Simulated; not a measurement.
**TaRu under pressure: fit and missing row**

TaRu, Pm-3m, a = 3.155 Å. The structure is a COD entry; whether it is the stable form wasn't checked. The program: r2SCAN, PAW, 500 eV, Γ-centred 14×14×14 mesh on 2 atoms, Gaussian smearing 0.10 eV; no spin polarisation. Cell and atoms are relaxed at each pressure, and no other structure is tried, so the rows at high pressure may lie past a change of phase.

```
V (Å³/atom) P (GPa)
          ?    59.98
     14.312    30.00
     14.926    15.00
     15.262     8.00
     15.527     3.01
     15.700    -0.02
     15.881    -3.00
```

Q: Take V0 = 15.700 Å³/atom, count pressures from its P0 = -0.02 GPa, fit the third-order Birch–Murnaghan form to the other rows, and predict the missing volume.

A: With the Eulerian strain f = ½[(V0/V)^(2/3) − 1] and y = (P − P0)/[3f(1 + 2f)^(5/2)], the form is the line y = B0 + 1.5 B0 (B0′ − 4) f. Rows (f, y): 0.03183, 269.4; 0.01714, 268.5; 0.00952, 267.9; 0.00371, 267.3; -0.00381, 265.8. Means f = 0.01168, y = 267.78; Σ(Δf)² = 0.0007440, ΣΔfΔy = 0.07081; the slope is their ratio. y = 266.7 + 95.18 f GPa, so B0 = 266.7 GPa and B0′ = 4 + 2 × (95.18)/(3 × 266.7) = 4.24. P = 59.98 GPa is met at f = 0.05630 (y = 272.06), so V = V0 (1 + 2f)^(−3/2) = 13.378 Å³/atom. The run gave 13.369 Å³/atom, so the fit is 0.009 Å³/atom too high, a small miss on the scale of the series. The form still works here, 91 % of the fitted range beyond its end.

Spin–orbit coupling is left out, which can shift energies with elements as heavy as these.

Cost: 7 of the runs behind this (inputs of 2 atoms) took 27 to 45 s of wall time each (median 28 s), on one thread of Arm Neoverse V2 or Intel Xeon Platinum 8259CL (Skylake/Cascade Lake). For example: r2SCAN cell relaxation, 45 s. Launch command: `dft run input.yaml --threads 1 --pin off --max-ram 2560MiB --backend cpu --events-out ev --progress --plain --runs-dir out`. The hosts were shared with other jobs. The program was a development build.
